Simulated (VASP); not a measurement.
# Ti2C (R-3m) in VASP: notebook

One crystal, Ti2C, is run at these levels: LDA; tasks: single point.

All numbers are computed with VASP 6.6.1; they aren't measurements. Logs are shortened: lines on timing, memory, paths and dates and some standing lists are left out, and cuts for length are marked.

## 1. The structure

Symmetry: R-3m, No. 166, trigonal system. The conventional cell has a = 3.081 Å, b = 3.081 Å, c = 14.441 Å, α = 90.00°, β = 90.00°, γ = 120.00°. Ti (site symmetry 3m) has 3 C at 2.11 Å as nearest neighbours. Around C (site symmetry -3m) lie 6 Ti at 2.11 Å.

The cell comes from a database or a generator and needn't be the stable form of this composition.

## 2. Single point, LDA

The input, INCAR:

```
PREC = Accurate
ENCUT = 650
EDIFF = 1E-6
ISMEAR = -1
SIGMA = 0.15
LREAL = False
LASPH = True
NELM = 100
ALGO = Normal
ISIF = 2
LWAVE = False
LCHARG = False
NBANDS = 21
ADDGRID = False
```

The input, KPOINTS:

```
regular mesh
0
Gamma
  9 9 9
```

The input, POSCAR:

```
Ti2C
1.0
    1.5406981810      0.8895225095      4.8137698526
   -1.5406981810      0.8895225095      4.8137698526
    0.0000000000     -1.7790450191      4.8137698526
Ti C
2 1
Direct
    0.7545021700      0.7545021700      0.7545021700
    0.2454978300      0.2454978300      0.2454978300
    0.5000000000      0.5000000000      0.5000000000
```

Potentials or basis: VASP PAW LDA potentials, release 64 (Ti_sv, C).

Run with:

```
$ cat potpaw_LDA.64/Ti_sv/POTCAR potpaw_LDA.64/C/POTCAR > POTCAR
$ mpirun -np 1 vasp_std > vasp.out
```

OUTCAR:

```text
PREC = Accurate
   ENCUT = 650
   EDIFF = 1E-6
   ISMEAR = -1
   LREAL = False
   LASPH = True
   NELM = 100
   ISIF = 2

 Found     85 irreducible k-points:

 Following reciprocal coordinates:
            Coordinates               Weight
  0.000000  0.000000  0.000000      1.000000
  0.111111  0.000000 -0.000000      6.000000
  0.222222  0.000000 -0.000000      6.000000
  0.333333  0.000000 -0.000000      6.000000
  0.444444  0.000000 -0.000000      6.000000
  0.111111  0.111111 -0.000000      6.000000
   k-points           NKPTS =     85   k-points in BZ     NKDIM =     85   number of bands    NBANDS=     21
   number of dos      NEDOS =    301   number of ions     NIONS =      3
   total plane-waves  NPLWV = 110592
   dimension x,y,z NGX =    48 NGY =   48 NGZ =   48
   dimension x,y,z NGXF=    96 NGYF=   96 NGZF=   96
   ions per type =               2   1
   NGX,Y,Z   is equivalent  to a cutoff of  15.55, 15.55, 15.55 a.u.
   NGXF,Y,Z  is equivalent  to a cutoff of  31.10, 31.10, 31.10 a.u.
 SYSTEM =  unknown system
   PREC   = accura    normal or accurate (medium, high low for compatibility)
   ISTART =      0    job   : 0-new  1-cont  2-samecut
   ICHARG =      2    charge: 1-file 2-atom 10-const
   ISPIN  =      1    spin polarized calculation?
   LNONCOLLINEAR =      F non collinear calculations
   LSORBIT =      F    spin-orbit coupling
   LASPH  =      T    aspherical Exc in radial PAW
   ENCUT  =  650.0 eV  47.77 Ry    6.91 a.u.  10.67 10.67 10.67*2*pi/ulx,y,z
   NELM   =    100;   NELMIN=  2; NELMDL= -5     # of ELM steps
   EDIFF  = 0.1E-05   stopping-criterion for ELM
   LREAL  =      F    real-space projection
   EDIFFG = 0.1E-04   stopping-criterion for IOM
   NSW    =      0    number of steps for IOM
   IBRION =     -1    ionic relax: 0-MD 1-quasi-New 2-CG
   NFREE  =      0    steps in history (QN), initial steepest desc. (CG)
   ISIF   =      2    stress and relaxation
   ISYM   =      2    0-nonsym 1-usesym 2-fastsym
   POTIM  = 0.5000    time-step for ionic-motion
   TEBEG  =    0.0;   TEEND  =   0.0 temperature during run
   PSTRESS=    0.0 pullay stress
   NELECT =      28.0000    total number of electrons
   NUPDOWN=      -1.0000    fix difference up-down
   EMIN   =  10.00;   EMAX   =-10.00  energy-range for DOS
   EFERMI =   0.00;   METHOD = LEGACY
   ISMEAR =    -1;   SIGMA  =   0.15  broadening in eV -4-tet -1-fermi 0-gaus
   EFERMI_NEDOS =   21; number of points for ismear=-14 and -15
   IALGO  =     38    algorithm
   IMIX   =      4    mixing-type and parameters
     AMIX     =   0.40;   BMIX     =  1.00
     AMIX_MAG =   1.60;   BMIX_MAG =  1.00
  volume/ion in A,a.u.               =      13.19        89.04
  Fermi-wavevector in a.u.,A,eV,Ry     =   1.458670  2.756487 28.949376  2.127719
  Thomas-Fermi vector in A             =   2.575328
   LORBIT       =      0    0 simple, 1 ext, 2 COOP (PROOUT), +10 PAW based schemes
   GGA     = CA    functional components
   LHFCALC =     F    Hartree Fock is set to
   AEXX    =    0.0000 exact exchange contribution
   IVDW    =     0    specifies the selected vdW correction
   LEPSILON=     F    determine dielectric tensor
   LRPA    =     F    only Hartree local field effects (RPA)
 non-spin polarized calculation
  energy-cutoff  :      650.00
  volume of cell :       39.58
 maximum number of plane-waves:      1511
 NGX is ok and might be reduce to    48
   NGX = 21   NGY = 21   NGZ = 21

 number of electron      28.0000001 magnetization

 Free energy of the ion-electron system (eV)
  ---------------------------------------------------
  ext. energy  EPLUGINS =         0.00000000
  ---------------------------------------------------
  free energy    TOTEN  =       -29.35822041 eV

  energy without entropy =      -29.21159676  energy(sigma->0) =      -29.28490859

 E-fermi :   8.1063     XC(G=0): -12.0975

 val. band max:        8.0911700967   @ k =  -0.4444   0.2222   0.1111
 cond. band min:       8.1089058160   @ k =  -0.4444   0.4444   0.3333
 fundamental gap:      0.0177357193
 Fermi energy:         8.1063284264

 k-point     1 :       0.0000    0.0000    0.0000
  band No.  band energies     occupation
      1     -47.8960      2.00000
      2     -47.7896      2.00000
      3     -24.8565      2.00000
      4     -24.3364      2.00000
      5     -24.3364      2.00000
      6     -24.2776      2.00000
      7     -24.2578      2.00000
      8     -24.2578      2.00000
      9      -3.0240      2.00000
     10       3.3312      2.00000
     11       5.6050      2.00000
     12       5.6050      2.00000
     13       6.2417      1.99999
     14       8.6048      0.06956
     15       8.6048      0.06956
     16       9.1220      0.00229
     17      10.0571      0.00000
     18      10.0571      0.00000
     19      11.1174      0.00000
     20      11.1174      0.00000
     21      12.1815      0.00000

 k-point     2 :       0.1111    0.0000   -0.0000
  band No.  band energies     occupation
      1     -47.8876      2.00000
      2     -47.7874      2.00000
      3     -24.8350      2.00000
      4     -24.3786      2.00000
      5     -24.3461      2.00000
      6     -24.2995      2.00000
      7     -24.2856      2.00000
      8     -24.2670      2.00000
      9      -2.8525      2.00000
     10       3.5554      2.00000
     11       5.0269      2.00000
     12       5.6487      2.00000
     13       6.6414      1.99989
     14       8.4018      0.24480
     15       8.7357      0.02966
     16       9.2033      0.00133
     17       9.6362      0.00007
     18      10.0943      0.00000
     19      11.0886      0.00000
     20      11.2076      0.00000
     21      12.3936      0.00000

 k-point     3 :       0.2222    0.0000   -0.0000
  band No.  band energies     occupation
      1     -47.8650      2.00000
      2     -47.7827      2.00000
      3     -24.7771      2.00000
      4     -24.4814      2.00000
      5     -24.4009      2.00000
      6     -24.3703      2.00000
      7     -24.3155      2.00000
      8     -24.2904      2.00000
      9      -2.4166      2.00000
     10       4.1384      2.00000
     11       4.3446      2.00000
     12       5.7223      2.00000
     13       6.7829      1.99971
     14       7.8994      1.59774
     15       8.9146      0.00910
     16       9.0956      0.00273
     17       9.5440      0.00014
     18      10.3177      0.00000
     19      10.9960      0.00000
     20      11.4319      0.00000
     21      12.9498      0.00000

 k-point     4 :       0.3333    0.0000   -0.0000
  band No.  band energies     occupation
      1     -47.8359      2.00000
      2     -47.7808      2.00000
      3     -24.7072      2.00000
      4     -24.5937      2.00000
      5     -24.5026      2.00000
      6     -24.3976      2.00000
      7     -24.3677      2.00000
      8     -24.3169      2.00000
      9      -1.9205      2.00000
     10       3.8423      2.00000
     11       4.8009      2.00000
     12       5.7444      2.00000
     13       6.7331      1.99979
     14       7.4196      1.97967
     15       8.4973      0.13743
     16       9.5802      0.00011
     17      10.0459      0.00000
     18      10.7415      0.00000
     19      10.9313      0.00000
     20      11.4531      0.00000
     21      13.0587      0.00000

 k-point     5 :       0.4444    0.0000   -0.0000
  band No.  band energies     occupation
      1     -47.8103      2.00000
      2     -47.7860      2.00000
      3     -24.6953      2.00000
      4     -24.6473      2.00000
      5     -24.5201      2.00000
      6     -24.4345      2.00000
      7     -24.4153      2.00000
      8     -24.3342      2.00000
      9      -1.5983      2.00000
     10       3.5545      2.00000
     11       5.1461      2.00000
     12       5.7291      2.00000
     13       6.8543      1.99953
     14       7.2255      1.99438
     15       8.3243      0.37911
     16       9.9184      0.00001
     17      10.6527      0.00000
     18      10.9342      0.00000
     19      11.1675      0.00000
     20      11.5216      0.00000
     21      12.0596      0.00000

 k-point     6 :       0.1111    0.1111   -0.0000
  band No.  band energies     occupation
      1     -47.8868      2.00000
      2     -47.7881      2.00000
      3     -24.8313      2.00000
      4     -24.3742      2.00000
      5     -24.3516      2.00000
      6     -24.3137      2.00000
      7     -24.2799      2.00000
      8     -24.2615      2.00000
      9      -2.8435      2.00000
     10       3.5128      2.00000
     11       5.0178      2.00000
     12       5.6685      2.00000
     13       6.6965      1.99983
     14       8.4243      0.21441
     15       8.7161      0.03375
     16       9.1531      0.00186
     17       9.8083      0.00002
     18       9.9503      0.00001
     19      11.0352      0.00000
     20      11.2069      0.00000
     21      12.3982      0.00000

 [... further k-points ...]

------------------------ aborting loop because EDIFF is reached ----------------------------------------

  FORCE on cell =-STRESS in cart. coord.  units (eV):
  Direction    XX          YY          ZZ          XY          YZ          ZX
  --------------------------------------------------------------------------------------
  -------------------------------------------------------------------------------------
  Total       -2.1902040     -2.1902040     -1.9254514      0.0000000      0.0000000      0.0000000
  in kB      -88.6510861    -88.6510861    -77.9349128      0.0000000      0.0000000      0.0000000
  external PRESSURE =     -85.0790283 kB  Pullay stress =       0.0000000 kB

 VOLUME and BASIS-vectors are now :
 -----------------------------------------------------------------------------
  energy-cutoff  :      650.00
  volume of cell :       39.58
      direct lattice vectors                 reciprocal lattice vectors
     1.540698181  0.889522510  4.813769853     0.324528195  0.187366441  0.069245798
    -1.540698181  0.889522510  4.813769853    -0.324528195  0.187366441  0.069245798
     0.000000000 -1.779045019  4.813769853     0.000000000 -0.374732882  0.069245798

 POSITION                                       TOTAL-FORCE (eV/Angst)
 -----------------------------------------------------------------------------------
      0.00000     -0.00000     10.89600         0.000000     -0.000000      0.308580
      0.00000     -0.00000      3.54531         0.000000      0.000000     -0.308580
      0.00000     -0.00000      7.22065         0.000000      0.000000      0.000000
 -----------------------------------------------------------------------------------
    total drift:                                0.000000      0.000000     -0.000000

  FREE ENERGIE OF THE ION-ELECTRON SYSTEM (eV)
  ---------------------------------------------------
  free  energy   TOTEN  =       -29.3582204080 eV

  energy  without entropy=      -29.2115967626  energy(sigma->0) =      -29.28490859
```

Wall time 3.2 min (1 thread of Intel Xeon Platinum 8488C (Sapphire Rapids), shared host); peak memory 0.3 GiB.

These settings aren't checked as converged: the numbers below hold their error.

Results:

* Free energy: -29.3582 eV
* Pressure: -8.5 GPa
* Largest force: 0.309 eV/Å
* Band gap on the k mesh: none (metal or under the smearing width)

## 3. Single point, LDA

Changes to INCAR since step 2:

```diff
@@ -1,3 +1,3 @@
 PREC = Accurate
-ENCUT = 650
+ENCUT = 460
 EDIFF = 1E-6
```

The input, KPOINTS:

```
regular mesh
0
Gamma
  11 11 11
```

POSCAR is that of step 2.

Potentials or basis: VASP PAW LDA potentials, release 64 (Ti_sv, C).

Run with:

```
$ cat potpaw_LDA.64/Ti_sv/POTCAR potpaw_LDA.64/C/POTCAR > POTCAR
$ mpirun -np 1 vasp_std > vasp.out
```

Run time: 2.2 min. Hardware: 1 thread of Intel Xeon Platinum 8488C (Sapphire Rapids), shared host; peak memory 0.23 GiB.

The run converged, but some of its settings lie outside the range that counts as converged, so its numbers aren't taken as properties of the crystal.

Results:

| Item | Value |
| --- | --- |
| Free energy | -29.3567 eV |
| Pressure | -8.6 GPa |
| Largest force | 0.314 eV/Å |
| Band gap on the k mesh | none (metal or under the smearing width) |

Caveat: the cutoff is under 1.25 times the usual one of these potentials, so pressure, stress and relaxed cells hold a basis-set (Pulay) error.

## 4. Single point, LDA

Changes to INCAR since step 3:

```diff
@@ -1,3 +1,3 @@
 PREC = Accurate
-ENCUT = 460
+ENCUT = 340
 EDIFF = 1E-6
```

The input, KPOINTS:

```
regular mesh
0
Gamma
  13 13 13
```

POSCAR is that of step 3.

Run with:

```
$ cat potpaw_LDA.64/Ti_sv/POTCAR potpaw_LDA.64/C/POTCAR > POTCAR
$ mpirun -np 1 vasp_std > vasp.out
```

It took 1.9 min on 1 thread of Intel Xeon Platinum 8488C (Sapphire Rapids), shared host; peak memory 0.22 GiB.

The run converged, but a check on its numbers failed (symmetry, net force, bounds or a known fault of this set-up), so they aren't taken as properties of the crystal.

Caveat: the cutoff lies under the usual one of these potentials, so the numbers hold a large basis-set error.

## 5. For comparison

An earlier run on the cell as given: functional PBE; potentials or basis VASP PAW PBE potentials, release 64 (Ti_sv, C); cutoff 520 eV; k mesh 10 × 10 × 10; occupations fermi-dirac, width 0.05 eV; no spin polarisation.

- Pressure: 0.7 GPa
- Largest force: 0.043 eV/Å
- Band gap on the k mesh: none (metal or under the smearing width)
